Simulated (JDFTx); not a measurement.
# HfSeS: equation of state with PBEsol

The system is HfSeS.

```xyz
3
Lattice="3.7020 0.0000 0.0000 -1.8510 3.2061 0.0000 0.0000 0.0000 6.2832" Properties=species:S:1:pos:R:3 pbc="T T T"
Hf    0.0000    0.0000    6.2085
Se    0.0000    2.1374    1.5236
S     1.8510    1.0687    4.8342
```

The cell comes from a database or a generator and needn't be the stable form of this composition.

| Quantity | Value |
| --- | --- |
| Program | JDFTx 1.7.0 (patched build) |
| Task | equation of state |
| Functional | PBEsol |
| Potentials or basis | PseudoDojo-SR-PBEsol-0.4.1-standard with smoothed tails |
| Cutoff | 1170 eV |
| Density cutoff | 9361 eV |
| k mesh | 8 × 8 × 5 |
| Occupations | fermi-dirac, width 0.05 eV |
| Spin | no spin polarisation |

The equilibrium volume is 24.43 Å³/atom and the bulk modulus at fixed shape and positions is 88 GPa. The pressure derivative of the bulk modulus is 4.1.

Energy against volume, from the lowest point:
```
volume (Å³/atom)  energy (meV/atom)
          23.367              13.75
          23.864               3.73
          24.361               0.00
          24.858               1.95
          25.355               9.01
          25.853              20.70
          26.350              36.56
```

Caveat: the cell was scaled at fixed shape and fractional positions, which overstates the stiffness of a crystal with free parameters, most of all of layers and chains; this functional lacks dispersion, which binds the layers, so the pressure and a relaxed spacing across them are unreliable. Spin-orbit coupling is left out, which matters for the levels of Hf.
